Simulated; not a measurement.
# BaS (rocksalt): how the settings move a single-point run

How sensitive is a single-point run of BaS (rocksalt) to its settings? A reference run comes first, then four runs with altered input.

Method: reference: DFT PBE, scalar-relativistic, plane waves, PAW.

1 further run of the same task is left out (it didn't finish).

### 1 Starting point

Symmetry: Fm-3m, No. 225, cubic system. Conventional cell: a = 6.428 Å, b = 6.428 Å, c = 6.428 Å, α = 90.00°, β = 90.00°, γ = 90.00°. Around Ba (site symmetry m-3m) lie 6 S at 3.21 Å. S (site symmetry m-3m) is surrounded by 6 Ba at 3.21 Å.

Structure file:

```cif
data_structure
_symmetry_space_group_name_H-M 'P 1'
_symmetry_Int_Tables_number 1
_cell_length_a 4.5456
_cell_length_b 4.5456
_cell_length_c 4.5456
_cell_angle_alpha 60.000
_cell_angle_beta 60.000
_cell_angle_gamma 60.000
_cell_volume 66.41
loop_
_atom_site_label
_atom_site_type_symbol
_atom_site_fract_x
_atom_site_fract_y
_atom_site_fract_z
_atom_site_occupancy
Ba1 Ba 0.50000 0.50000 0.50000 1
S1 S 0.00000 0.00000 0.00000 1
```

### 2 Baseline

Input file input.yaml:

```yaml
crystal:
  lattice:
    - [0.0, 3.2142043034, 3.2142043034]
    - [3.2142043034, 0.0, 3.2142043034]
    - [3.2142043034, 3.2142043034, 0.0]
  atoms:
    - { symbol: Ba, position: [0.5, 0.5, 0.5] }
    - { symbol: S, position: [0.0, 0.0, 0.0] }
basis:
  ecutwfc: 420
  ecutrho_ratio: 4
kpoints:
  mp_grid: { grid: [10, 10, 10] }
hamiltonian:
  xc: pbe
scf:
  occupations: { method: gaussian, width: 0.05 }
output:
  forces: true
  stress: true
  eigenvalues: true
```

Launch:

```console
dft run input.yaml --threads 4 --pin off --max-ram 7168MiB --backend cpu --events-out ev --progress --plain --runs-dir out
```

### 3 Changing settings: ecutrho_ratio 8

input.yaml, as its differences from that of step 2:

```diff
@@ -10,3 +10,3 @@
   ecutwfc: 420
-  ecutrho_ratio: 4
+  ecutrho_ratio: 8
 kpoints:
@@ -20,2 +20 @@
   stress: true
-  eigenvalues: true
```

### 4 A further run, with the input changed

Input file input.yaml:

```yaml
crystal:
  lattice:
    - [0.0, 3.2142043034, 3.2142043034]
    - [3.2142043034, 0.0, 3.2142043034]
    - [3.2142043034, 3.2142043034, 0.0]
  atoms:
    - { symbol: Ba, position: [0.5, 0.5, 0.5], spin: 2.0 }
    - { symbol: S, position: [0.0, 0.0, 0.0], spin: -2.0 }
basis:
  ecutwfc: 420
  ecutrho_ratio: 4
kpoints:
  mp_grid: { grid: [10, 10, 10] }
hamiltonian:
  xc: pbe
scf:
  occupations: { method: gaussian, width: 0.05 }
  convergence: { dr2_threshold: 0.0001 }
output:
  forces: true
  stress: true
magnetization:
  spin_polarized: true
```

### 6 Changed: mp_grid.grid [5, 5, 5], chi_scale 0.1

input.yaml, as its differences from that of step 2:

```diff
@@ -12,3 +12,3 @@
 kpoints:
-  mp_grid: { grid: [10, 10, 10] }
+  mp_grid: { grid: [5, 5, 5] }
 hamiltonian:
@@ -17,2 +17,3 @@
   occupations: { method: gaussian, width: 0.05 }
+  initial_density: { chi_scale: 0.1 }
 output:
@@ -20,2 +21,5 @@
   stress: true
-  eigenvalues: true
+  write_density: true
+  write_potential: true
+  elf: true
+  volumetric_format: npy
```

### 7 Changed: occupations.method methfessel_paxton, occupations.width 0.001

input.yaml, as its differences from that of step 2:

```diff
@@ -16,3 +16,3 @@
 scf:
-  occupations: { method: gaussian, width: 0.05 }
+  occupations: { method: methfessel_paxton, width: 0.001 }
 output:
@@ -20,2 +20,5 @@
   stress: true
-  eigenvalues: true
+  write_density: true
+  write_potential: true
+  elf: true
+  volumetric_format: npy
```

(Steps that only read results are left out.)

What does the calculation give? Wanted: for each run, ending; energy change; pressure; gap; force.

As calculated:

```tsv
run	ending	energy change	pressure (GPa)	gap (eV)	force (eV/Å)	cycles	time
reference	converged	0	0.0	2.23	0.00	6	1.5 s
1: ecutrho_ratio 8	converged	0.0 meV/atom	0.0	2.23	0.00	6	1.6 s
2: starting moments, dr2_threshold 0.0001, spin_polarized true	converged	0.0 meV/atom	0.0	2.23	0.00	15	4.4 s
3: mp_grid.grid [5, 5, 5], chi_scale 0.1	converged	+0.3 meV/atom	0.0	2.34	0.00	7	0.83 s
4: occupations.method methfessel_paxton, occupations.width 0.001	converged	0.0 meV/atom (σ→0)	0.0	2.23	0.00	4	1.8 s
```

Times don't compare one to one where runs were asked for different outputs or read a saved state (see the inputs); cycles may leave out searches for a lower state.

Residual by cycle in the longest SCF loop of each run; runs are numbered as in the table. The quantity is the density residual dr2, in eV.

```tsv
cycle	reference	run 1	run 2	run 3	run 4
1	7.6e-4	7.6e-4	0.541	0.492	7.2e-4
2	1.8e-5	1.8e-5	0.16	0.091	1.8e-5
4	2.2e-7	2.2e-7	0.00281	9.9e-4	2.3e-8
5	2.5e-8	2.6e-8	5.5e-5	8.4e-6	-
6	9.8e-10	9.1e-10	2.4e-5	6.2e-7	-
7	-	-	1.6e-5	2.0e-9	-
9	-	-	1.6e-4	-	-
10	-	-	3.3e-5	-	-
11	-	-	1.8e-6	-	-
12	-	-	8.1e-8	-	-
14	-	-	1.2e-10	-	-
15	-	-	1.8e-11	-	-
```

**Reading.** The gap of the reference lacks spin-orbit coupling, though the cell holds Ba.

The gaps are Kohn-Sham values of a semilocal functional, not quasiparticle or optical gaps. Such gaps usually fall short of the measured ones.

**Sources of the measured values.**

Barium sulfide (BaS), rock-salt phase: experimental values

The values concern crystalline BaS in the rock-salt structure (Fm-3m), the stable form at ambient pressure. All except the X-ray emission energy are compiled in reference works and serve as general benchmarks, not as fine tests.

The cubic cell edge is 6.3875 Å at 294.15 K [5]; other compiled values are 6.384 Å [3] and 6.39 Å [4]. Thermal expansion makes the room-temperature edge larger than that of a static lattice at zero kelvin, by roughly 0.01–0.02 Å, and zero-point motion adds a smaller expansion. The compiled density is 4.25 g/cm³ [14], slightly below the value of about 4.3 g/cm³ that the cell edge implies.

The standard enthalpy of formation from the elements is −460.2 kJ/mol at 298 K [7], also compiled as −460 kJ/mol [8] and −460.0 kJ/mol [9]. The standard entropy is 78.2 ± 1.3 J/(K mol) at 298 K [1], with the same central value in a second work [2]. The molar heat capacity Cp is 49.4 J/(K mol) at 298.15 K [12].

At 2 K, the indirect gap from the valence band at Γ to the conduction band at X is 3.806 eV, and the direct gaps are 3.941 eV at X and 5.229 eV at Γ [3]. These are optical energies, probably of excitonic structures, so the corresponding quasiparticle gaps should be somewhat larger. A band gap of 3.78 eV is also compiled [11]. The excitonic absorption edge, read at the point of maximum slope, lies at approximately 4 eV [10]. Exciton binding places such an edge below the corresponding quasiparticle gap, and zero-point motion is expected to lower it further relative to a static-lattice calculation.

For the infrared-active mode, one work gives TO and LO wavenumbers of 158 and 230 cm⁻¹ [6], another 150 and 246 cm⁻¹ from infrared reflection [3]. The LO–TO splitting is thus 72 or 96 cm⁻¹. The static dielectric constant from infrared reflection is 11.3 [3].

In soft X-ray emission at the S L2,3 edge, a feature at about 147.1 ± 0.1 eV is assigned to emission involving bands derived from Ba 5p, after alignment of the measured and calculated energy scales [15]. The sample was commercial 99.7% powder, pressed on carbon tape and handled without air exposure. This is an absolute emission energy, not a depth below the valence band maximum.

Three values call for caution. A doublet splitting of 0.17 eV at the absorption edge is ascribed to the Γ exciton [10], but the edge lies near the direct gap at X, far below that at Γ, so the label is doubtful. An old cohesive energy of 226 kcal/mol, relative to neutral atoms [16], exceeds the roughly 220 kcal/mol implied by the formation enthalpy and usual atomization data. The dielectric constant of 19.27 at 1 MHz [13] is an old value, well above the later 11.3, and is unsuitable as a benchmark.

Sources

[1] a printed reference work, on thermochemical data of barium and beryllium compounds
[2] a printed reference work, on standard thermodynamic properties of inorganic substances
[3] a printed reference work, on optical properties of alkaline earth chalcogenide phosphors
[4] a printed reference work, on common cubic crystal structures and lattice constants
[5] a printed reference work, on lattice parameters of rock-salt type crystals
[6] a printed reference work, on refractive indices and optical phonon modes of crystals
[7] a printed reference work, on standard thermochemical data of inorganic substances
[8] a printed reference work, on thermodynamic functions of common elements and compounds
[9] a printed reference work, on standard thermodynamic data of inorganic compounds
[10] a printed reference work, on vacuum ultraviolet spectra of alkaline-earth sulphides
[11] a printed reference work, on electroluminescence in alkaline earth sulphide phosphors
[12] a printed reference work, on standard thermochemical properties of inorganic substances
[13] a printed reference work, on properties of refractory silicides, sulfides and tellurides
[14] a printed reference work, on physical properties of inorganic compounds
[15] "Satellite-Dominated Sulfur L2,3 X-ray Emission of Alkaline Earth Metal Sulfides" (2023, doi:10.1021/acsomega.2c07228)
[16] a printed reference work, on cohesive energies of ionic crystals

Timing: 5 timed runs behind this (inputs of 2 atoms) took 0.83 to 4.4 s of wall time each (median 1.6 s), on 4 threads of Arm Neoverse N1. Of these: PBE single point, 1.5 s. The hosts were shared with other jobs. The program was a development build.
